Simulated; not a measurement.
# Al₆Ru: field gradients at two levels of theory

Cell: a Materials Project structure (computed, not necessarily an observed phase), atoms as given.

```cif
data_Al6Ru
_symmetry_space_group_name_H-M 'Cmcm'
_symmetry_Int_Tables_number 63
_cell_length_a 7.4595
_cell_length_b 6.5203
_cell_length_c 8.9130
_cell_angle_alpha 90.000
_cell_angle_beta 90.000
_cell_angle_gamma 90.000
loop_
_atom_site_label
_atom_site_type_symbol
_atom_site_symmetry_multiplicity
_atom_site_Wyckoff_symbol
_atom_site_fract_x
_atom_site_fract_y
_atom_site_fract_z
Al1 Al 8 e 0.3190 0.0000 0.0000
Al5 Al 8 f 0.5000 0.6428 0.0984
Al9 Al 8 g 0.3191 0.2981 0.2500
Ru Ru 4 c 0.5000 0.9650 0.2500
```

One atom of each set is listed; the run and its k-mesh use a cell of 14 atoms with edges of 4.95, 4.95, 8.91 Å.

First run. The numbers come from a DFT calculation (PBE, plane waves and PAW, scalar-relativistic, 420 eV cutoff, Γ-centred 6×6×4 k-points, Fermi–Dirac smearing 0.05 eV).

| site | V_zz (10²¹ V/m²) | η |
| --- | --- | --- |
| Al1 | 2.44 | 0.54 |
| Al5 | -2.71 | 0.52 |
| Al9 | -3.85 | 0.35 |
| Ru | 2.65 | 0.17 |

Second run. The same atoms and settings, except that the functional is r2SCAN, the cutoff is 500 eV and the mesh is 7×7×4.

**Question.** Given the first result, estimate the second.

**Answer.** 

```json
{"site": "Al1", "V_zz": "2.41", "η": "0.51", "change of V_zz": "-0.03"}
{"site": "Al5", "V_zz": "-2.74", "η": "0.55", "change of V_zz": "-0.03"}
{"site": "Al9", "V_zz": "-3.82", "η": "0.36", "change of V_zz": "+0.03"}
{"site": "Ru", "V_zz": "2.61", "η": "0.05", "change of V_zz": "-0.04"}
```

The largest change of V_zz is on Ru, from 2.65 to 2.61. In per cent, |V_zz| changes by -1 to +1 on Al, -1 on Ru (all sites that start above 2).

Without spin–orbit coupling (the program notes it for Ru) the gradients can shift by some per cent, and by up to a factor of two, as the program warns.
For the first run: With these PAW files V_zz is typically within 2 to 3 % of all-electron values, but misses above 10 % occur on Ru.
For the second run: With these PAW files V_zz is typically within 2 to 3 % of all-electron values, but misses above 10 % occur on Al, Ru.

Of two timed runs behind this (inputs of 14 atoms), the shorter took 16 s of wall time and the longer 36 s, on one thread of Intel Xeon 6975P-C (Granite Rapids). Launch command: `dft run input.yaml --threads 1 --pin off --max-ram 2560MiB --backend cpu --events-out ev --progress --plain --runs-dir out`. The hosts were shared with other jobs. The program was a development build.
